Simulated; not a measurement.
## TaTiCN, space group R3m: an equation of state with a fit, step by step

Computed with the Python package of the program (0.2.0).

The cells in order, each with its output:

**Cell 1**
```python
import warnings

import dft as az
import numpy as np
from pymatgen.analysis.eos import EOS
```

**Cell 2**
```python
VECTORS = np.array([
    [1.54659, 0.89292, 5.08477],
    [-1.54659, 0.89292, 5.08477],
    [0.0, -1.78584, 5.08477],
])
SITES = [
    ("Ti", (0.74561, 0.74561, 0.74561)),
    ("Ta", (0.25306, 0.25306, 0.25306)),
    ("C", (0.00204, 0.00204, 0.00204)),
    ("N", (0.49929, 0.49929, 0.49929)),
]
```

**Cell 3**
```python
def make_crystal(cell):
    crystal = az.Crystal(lattice=az.Lattice.of(cell))
    for symbol, position in SITES:
        crystal = crystal.atom(symbol, position)
    return crystal
```

**Cell 4**
```python
warnings.simplefilter("ignore", az.DeckWarning)
```

**Cell 5**
```python
# scale the volume, keep shape and fractions
volumes, energies, pressures = [], [], []
for scale in np.linspace(0.94, 1.06, 7):
    cell = VECTORS * scale ** (1 / 3)
    setup = (
        make_crystal(cell).calculation()
        .basis(380, density_ratio=6)
        .functional("LDA")
        .occupations("cold", width=0.1)
        .scf(tolerance=1e-08)
        .kpoints(9, 9, 9)
        .stress()
    )
    rep = setup.run().report
    volumes.append(abs(np.linalg.det(cell)) / len(SITES))
    energies.append(rep["free_energy_ev"] / len(SITES))
    pressures.append(np.trace(rep["stress_gpa"]) / 3)
    print(f"V = {volumes[-1]:8.4f} A^3/atom  F = {energies[-1]:.5f} eV/atom  P = {pressures[-1]:8.3f} GPa")
```
Output:
```text
V =   9.9010 A^3/atom  F = -3188.69643 eV/atom  P =    3.954 GPa
V =  10.1116 A^3/atom  F = -3188.69690 eV/atom  P =   -3.106 GPa
V =  10.3223 A^3/atom  F = -3188.68856 eV/atom  P =   -9.434 GPa
V =  10.5330 A^3/atom  F = -3188.67238 eV/atom  P =  -15.098 GPa
V =  10.7436 A^3/atom  F = -3188.64912 eV/atom  P =  -20.163 GPa
V =  10.9543 A^3/atom  F = -3188.61962 eV/atom  P =  -24.704 GPa
V =  11.1649 A^3/atom  F = -3188.58439 eV/atom  P =  -28.770 GPa
```

**Cell 6**
```python
for form in ["vinet", "murnaghan", "birch_murnaghan"]:
    fit = EOS(eos_name=form).fit(volumes, energies)
    print(f"{form:18s} V0 {fit.v0:8.4f} A^3/atom  B0 {fit.b0_GPa:7.1f} GPa  B1 {fit.b1:5.2f}")
```
Output:
```text
vinet              V0  10.0156 A^3/atom  B0   333.0 GPa  B1  4.17
murnaghan          V0  10.0158 A^3/atom  B0   334.9 GPa  B1  4.49
birch_murnaghan    V0  10.0156 A^3/atom  B0   333.5 GPa  B1  4.26
```

A third-order Birch-Murnaghan fit through the 7 points has its minimum at 10.02 Å³ an atom, 4.9 % below the typed cell, with a bulk modulus of 334 GPa and dB/dP = 4.3. From that minimum the energy rises by 1.4 meV an atom on the compressed side and 113.4 meV on the expanded side. The window is off centre, so dB/dP is rough.

What to keep in mind:
- The settings weren't tested for convergence.
- The cutoff lies under the one recommended for these potentials.
- Spin is left out of this run.
- Shape and fractional positions are held along the curve, so the bulk modulus is an upper value where they are free to relax.
- Under the recommended cutoff a pressure can be off by several GPa, even in sign.
- The mesh is modest for a metal, so energies can be off by several to tens of meV an atom and pressures by half a GPa or more; differences at equal mesh fare better.
- The program warned that this SCF threshold is loose for forces or stresses.
- Pressure is positive in compression.
- Spin-orbit coupling, which matters for elements this heavy, is left out.
- The structure comes from a database of computed cells and needn't be a stable or known phase.
- The script silences the warnings on its input, which a real study should read.
- Wall time of the script: 78 s on 1 thread of Arm Neoverse N1, with other jobs on the host, peak memory 0.55 GiB.
